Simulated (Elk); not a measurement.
## Doping GeAs through the nuclear charge of As

The nuclei carry fractional charges, and the cell as many electrons: an alchemical model of alloying.

The cell is held:

```
cell (Å)
  -1.8575 1.8575 2.9160
  1.8575 -1.8575 2.9160
  1.8575 1.8575 -2.9160
atom  nuclear charge  fractional position
  1  32.00  0.0000 0.0000 0.0000
  2  33.00  0.4140 0.4140 0.0000
```

The cell is entry 1528444 of the Crystallography Open Database, unrelaxed.

All numbers are LDA results (scalar-relativistic) from Elk 11.2.3 (with local patches), with a Γ-centred 12×12×12 k mesh, Fermi–Dirac smearing of 0.054 eV, R·Kmax = 7.5, lmax = 8, sphere radii Ge 2.16, As 2.16 bohr, no spin polarisation. Methods: all-electron APW+lo with Dirac cores.

Elk's basis wasn't converged run by run.

Atom 2 changes charge, and the electrons follow. A fractional atom takes the basis of the next heavier element. The Ge 3p3/2 level counts as depth below the Fermi level (valence top where gapped). N(EF) comes from the interpolated density of states, gaps from the mesh and a band path.

```
                              charges  gap (eV)  N(EF), interpolated DOS (states/eV/atom)  sphere electrons − Z, atom 2  interstitial electrons  Ge 3p3/2 (eV)
                        32.85 (Ge–As)      0.00                                      0.29                        -2.175                   4.262              ?
                           33.00 (As)      0.00                                      0.29                             ?                   4.276         109.08
                        33.05 (As–Se)      0.00                                      0.30                        -2.188                   4.280         109.10
                        33.20 (As–Se)      0.00                                      0.40                        -2.195                   4.287         109.21
host + 0.20 e on a uniform background      0.00                                      0.38                        -2.139                   4.385         109.31
```

Task: Fill in "sphere electrons − Z, atom 2" for the row "33.00 (As)".

Result: -2.185.

Task: Give the missing entry: row "32.85 (Ge–As)", column "Ge 3p3/2 (eV)".

Result: 108.93.

Task: One more run of the series gave gap (eV) = 0.00, N(EF), interpolated DOS (states/eV/atom) = 0.28, sphere electrons − Z, atom 2 = -2.182, interstitial electrons = 4.272, Ge 3p3/2 (eV) = 109.05. Which charges did it have?

Result: 32.95 (Ge–As). Neighbours weren't tried against these numbers.

Task: Test the rigid-band picture on the row 33.05 (As–Se).

Result: It adds 0.05 electrons a cell. With a mean N(EF) of 0.59 states/eV a cell, rigid bands would move the Fermi level by +0.08 eV. The Ge 3p3/2 level deepens by +0.02 eV. The two needn't agree, since the added charge also shifts the potential at the watched atom.

Time and hardware: 6 timed runs behind this (inputs of 2 atoms) took 2.4 to 2.5 min of wall time each (median 2.4 min), on one thread of Arm Neoverse V1. Launch command: `OMP_NUM_THREADS=1 elk`. The machines were shared with other jobs.
